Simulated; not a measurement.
# Relaxing Ni2P

These are results of an electronic-structure code, DFT PBE, scalar-relativistic, plane waves, PAW, not measurements.

The start is a database structure of Ni2P, space group P-62m (No. 189).

Input of the last, converged step (default PAW datasets):

```yaml
crystal:
  lattice:
    - [5.8589987699, 0.0, 0.0]
    - [-2.929499385, 5.0740417755, 0.0]
    - [0.0, 0.0, 3.382]
  atoms:
    - { symbol: Ni, position: [0.25755, 0.0, 0.0] }
    - { symbol: Ni, position: [0.74245, 0.74245, 0.0] }
    - { symbol: Ni, position: [0.0, 0.25755, 0.0] }
    - { symbol: Ni, position: [0.59575, 0.0, 0.5] }
    - { symbol: Ni, position: [0.40425, 0.40425, 0.5] }
    - { symbol: Ni, position: [0.0, 0.59575, 0.5] }
    - { symbol: P, position: [0.3333333333, 0.6666666667, 0.0] }
    - { symbol: P, position: [0.6666666667, 0.3333333333, 0.0] }
    - { symbol: P, position: [0.0, 0.0, 0.5] }
basis:
  ecutwfc: 420
kpoints:
  mp_grid: { grid: [6, 6, 12] }
hamiltonian:
  xc: pbe
scf:
  occupations: { method: gaussian, width: 0.1 }
output:
  forces: true
  stress: true
  eigenvalues: true
relax:
  adjacent_minimum: "off"
  f_tol: 0.01
  max_steps: 80
  cell: { stress_tol: 0.05 }
```

Launched as:

```bash
dft run input.yaml --threads 4 --pin off --max-ram 10240MiB --backend cpu --events-out ev --progress --plain --runs-dir out
```

It took 29 s on 4 threads of Intel(R) Xeon(R) 6975P-C (Granite Rapids), on a shared host, peak memory 0.69 GiB.

The program printed at the end:

```
SCF converged after 8 iterations
Free energy (F): -37309.759715 eV
Harris-Foulkes:  -37309.759715 eV  (|F-HF|=7.28e-12)
Internal energy: -37309.729411 eV  (E = F + TS)
E sigma→0 (E₀):  -37309.744563 eV
Entropy (-TS):   -0.030305 eV (-3.367 meV/atom)
Fermi energy:    17.322042 eV
--- Per-component energies (eV) ---
  E_band       = -1719.742960
  E_kinetic    = 1929.540361
  E_local      = -23655.548171  (includes V_loc(G=0)·N_el)
  E_nonlocal   = 3933.895301
  E_hartree    = 10066.572206
  E_xc         = -700.220374
  E_vxc        = -848.067743  (∫ρ·V_xc dr)
  E_paw        = -11507.188502  (= ΣΔE_a)
  E_vpaw       = -3212.710202  (= ΣTr[D̂ρ^β])
  E_aug_tail   = 0.003111  (compensation charges beyond the density's cutoff)
  E_ewald      = -17376.783342
  E_smearing   = -0.030305  (= −TS)
  E_closure    =  0.000000  (closes the sum)
  Σ components = -37309.759715   (vs F -37309.759715, Δ=0.00e0)
--- Forces (eV/Å), atoms counted from 1 ---
  atom   1  Ni     0.00438642     0.00000000     0.00000000
  atom   2  Ni    -0.00219321    -0.00379875     0.00000000
  atom   3  Ni    -0.00219321     0.00379875     0.00000000
  atom   4  Ni    -0.00231057     0.00000000     0.00000000
  atom   5  Ni     0.00115528     0.00200101     0.00000000
  atom   6  Ni     0.00115528    -0.00200101     0.00000000
  atom   7  P      0.00000000     0.00000000     0.00000000
  atom   8  P      0.00000000     0.00000000     0.00000000
  atom   9  P      0.00000000     0.00000000     0.00000000
  max |Σ_I F_I| component: 6.97e-17 eV/Å
--- Stress (GPa, compression-positive) ---
        0.003304       0.000000       0.000000
        0.000000       0.003304       0.000000
        0.000000       0.000000      -0.006228
  P = ⅓ Tr σ = 0.0001 GPa (0.001 kbar)
--- Relaxed structure (5 steps of the walk, 5 accepted, 1 SCFs on fresh bases) ---
  F+E_penalty+E_count = -37309.75971536 eV   max|allowed force component| = 4.386e-3 eV/Å   (the final SCF, on the basis selected at the relaxed cell)
  cell:  # Å, volume = 100.8304 Å³
    - [5.877891, 0.000000, 0.000000]
    - [-2.938946, 5.090403, 0.000000]
    - [0.000000, 0.000000, 3.369906]
  atoms:
    - { symbol: Ni, position: [0.260018, 0.000000, 0.000000] }
    - { symbol: Ni, position: [0.739982, 0.739982, 0.0] }
    - { symbol: Ni, position: [0.000000, 0.260018, 0.000000] }
    - { symbol: Ni, position: [0.601700, 0.000000, 0.5] }
    - { symbol: Ni, position: [0.398300, 0.398300, 0.5] }
    - { symbol: Ni, position: [0.000000, 0.601700, 0.5] }
    - { symbol: P, position: [0.333333, 0.666667, 0.000000] }
    - { symbol: P, position: [0.666667, 0.333333, 0.000000] }
    - { symbol: P, position: [0.000000, 0.000000, 0.5] }
```

Absolute energies hang on the potentials; compare differences alone.

The result has space group P-62m (No. 189). Ni on Wyckoff site f (3 atoms of the primitive cell) has 4 P at 2.21–2.27 Å and 8 Ni at 2.62–2.66 Å; Ni on Wyckoff site g (3 atoms of the primitive cell) is coordinated by 5 P at 2.34–2.46 Å and 6 Ni at 2.62–2.66 Å; around P on Wyckoff site c (2 atoms of the primitive cell) lie 3 Ni at 2.21 Å and 6 Ni at 2.46 Å; P on Wyckoff site b (1 atom of the primitive cell) has 9 Ni at 2.27–2.34 Å.

Against the elements it lies at -0.49 eV/atom. Energies over the elements count from the elements' standard structures at the same level, with no empirical corrections.

The k mesh leaves about 4 meV/atom of noise in metals.

Symmetry constrained the relaxation, so the result can be a saddle point.